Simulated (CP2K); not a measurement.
YZn under changes of volume

One of the cells (22.559 Å³/atom); the others are scaled copies at fixed shape and fractional positions:

```
Y Zn
1.0
     3.56000    0.00000    0.00000
     0.00000    3.56000    0.00000
     0.00000    0.00000    3.56000
Y Zn
1 1
Direct
  0.00000 0.00000 0.00000
  0.50000 0.50000 0.50000
```

* Program: CP2K 2026.2
* Functional: PBE
* Potentials or basis: POTENTIAL_UZH Y GTH-PBE-q11, Zn GTH-PBE-q12; TZVP-MOLOPT-PBE-GTH basis
* Density cutoff: 6123 eV
* k mesh: 8 × 8 × 8
* Occupations: fermi-dirac, width 0.05 eV
* Spin: no spin polarisation

| volume (Å³/atom) | energy over the lowest point (meV/atom) | pressure (GPa) |
| --- | --- | --- |
| 21.205 | 32.03 | 5.9 |
| 21.657 | 17.68 | 4.2 |
| 22.108 | 7.82 | 2.7 |
| 22.559 | 2.05 | 1.3 |
| 23.010 | 0.00 | 0.1 |
| 23.461 | ? | ? |
| 23.913 | 13.67 | -2.2 |

Q: What does the run at 23.461 Å³/atom give?

A: Energy over the lowest point 9.10 meV/atom; pressure -1.1 GPa.

The energies don't lie on one smooth curve, so no fit is given. The run at 23.461 Å³/atom lies farthest off, from a change of basis, grid or state.

Energies are extrapolated to zero smearing.

Caveats: the basis of atomic orbitals isn't converged, which shifts pressures, moduli and gaps.

Run times: 7 timed runs behind this (PBE single point; inputs of 2 atoms) needed 72 s to 1.9 min of wall time each (median 90 s), on one thread of Arm Neoverse V2. Launch command: `OMP_NUM_THREADS=1 cp2k.psmp -i yzn_eos.inp -o yzn_eos.out`. The hosts were shared with other jobs.
